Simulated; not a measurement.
**GaIr: properties at the relaxed cell**

An exercise on one series of results from a longer session: the logs are not shown, and one member is left open.

Method: DFT r2SCAN, scalar-relativistic, plane waves, PAW.

1 further run of the same task is left out (set aside as unsound or not needed).

## The starting structure

The structure is cubic, space group Pm-3m (No. 221). The conventional cell has a = 3.026 Å, b = 3.026 Å, c = 3.026 Å, α = 90.00°, β = 90.00°, γ = 90.00°. Ga (site symmetry m-3m) has 8 Ir at 2.62 Å in its first shell of neighbours. Around Ir (site symmetry m-3m) lie 8 Ga at 2.62 Å.

As a file:

```cif
data_structure
_symmetry_space_group_name_H-M 'P 1'
_symmetry_Int_Tables_number 1
_cell_length_a 3.0261
_cell_length_b 3.0261
_cell_length_c 3.0261
_cell_angle_alpha 90.000
_cell_angle_beta 90.000
_cell_angle_gamma 90.000
_cell_volume 27.71
loop_
_atom_site_label
_atom_site_type_symbol
_atom_site_fract_x
_atom_site_fract_y
_atom_site_fract_z
_atom_site_occupancy
Ga1 Ga 0.00000 0.00000 0.00000 1
Ir1 Ir 0.50000 0.50000 0.50000 1
```

It is the result of an earlier relaxation at this level (volume 13.86 Å³/atom; gap on the mesh: none (metal)).

The first run:

File input.yaml:

```yaml
crystal:
  lattice:
    - [3.026143185, 0.0, 0.0]
    - [0.0, 3.026143185, 0.0]
    - [0.0, 0.0, 3.026143185]
  atoms:
    - { symbol: Ga, position: [0.0, 0.0, 0.0] }
    - { symbol: Ir, position: [0.5, 0.5, 0.5] }
basis:
  ecutwfc: 500
kpoints:
  mp_grid: { grid: [14, 14, 14] }
  band_path:
    path:
      - [[0.0, 0.0, 0.0], [0.0, 0.5, 0.0], [0.5, 0.5, 0.0], [0.0, 0.0, 0.0], [0.5, 0.5, 0.5], [0.0, 0.5, 0.0]]
      - [[0.5, 0.5, 0.5], [0.5, 0.5, 0.0]]
    npoints: 14
hamiltonian:
  xc: r2scan
scf:
  occupations: { method: gaussian, width: 0.1 }
  n_extra_bands: 6
output:
  forces: true
  stress: true
  eigenvalues: true
  populations: true
  dos: { projected: true, de: 0.02, nscf_kmesh: { grid: [21, 21, 21] } }
  bader: true
  write_density: true
  write_potential: true
  elf: true
  volumetric_format: npy
```

Run with:

```
$ dft run input.yaml --threads 1 --pin off --max-ram 2560MiB --backend cpu --events-out ev --progress --plain --runs-dir out
```

Steps of the session up to this table: Static run: bands, density of states and charges; Back to the database's cell; Point at V/V0 = 0.97; Volume × 1.03; Volume × 0.94; Point at V/V0 = 1.06; Volume × 0.91; The cell scaled to 1.10 of its volume; The cell scaled to 0.88 of its volume.

One table of the session follows, with a row left open; its other results are not shown here.

It belongs to the step «Fit of the equation of state». 

```
volume (Å³/atom)  energy above the lowest point (meV/atom)  pressure (GPa)
          12.193                                     195.3           42.65
          12.609                                     102.9           29.00
          13.025                                         ?               ?
          13.440                                      10.1            8.01
          13.856                                       0.0            0.02
          14.272                                       8.9           -6.69
          14.687                                      33.7          -12.31
          15.242                                      87.4          -18.39
```

Estimate the missing values for volume (Å³/atom) = 13.025.

Worked estimate for «energy above the lowest point (meV/atom)». A straight line through the neighbours (12.609, 102.9) and (13.440, 10.1) gives 102.9 + (10.1 − 102.9) × (13.025 − 12.609) / (13.440 − 12.609) = 56.4; a parabola fitted to 4 rows on both sides gives 42.7.

As computed: energy above the lowest point (meV/atom): 42.9; pressure (GPa): 17.57. In «energy above the lowest point (meV/atom)» the line misses by +13.5 and the parabola by -0.2.

Wall times with 2 atoms in the input, where recorded: r2SCAN single point (9 runs), 7.4 to 31 s each; r2SCAN cell relaxation, 44 s. They ran on one thread of Arm Neoverse V2. This isn't a like-for-like benchmark. The hosts were shared, and the program was a development build.
